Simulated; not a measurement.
Crystal: HfS2.

```xyz
3
Lattice="3.6397 0.0000 0.0000 -1.8198 3.1520 0.0000 0.0000 0.0000 6.0556" Properties=species:S:1:pos:R:3 pbc="T T T"
Hf    0.0000    0.0000    0.0000
S     0.0000    2.1014    1.4294
S     1.8198    1.0507    4.6262
```

The cell is a database's computed one.

Program: an electronic-structure code. Alike in all runs: potentials or basis built-in PAW; cell as given. Hardware: 2 threads of Intel(R) Xeon(R) Processor @ 2.50GHz (Skylake/Cascade Lake), on a shared host.

Problem. Order these runs on this cell by their wall time, lowest first.
A. task band structure; level LDA; spin SOC, no magnetisation; k mesh 6 × 6 × 4; cutoff (eV) 420; smearing fermi-dirac 0.05 eV; points for each segment of the path 14
B. task single point; level PBE; spin off; k mesh 8 × 8 × 5; cutoff (eV) 420; smearing gaussian 0.029 eV
C. task band structure; level r2SCAN; spin off; k mesh 8 × 8 × 5; cutoff (eV) 500; smearing fermi-dirac 0.05 eV; points for each segment of the path 14

Solution. B (7 s), C (30 s), A (72 s).
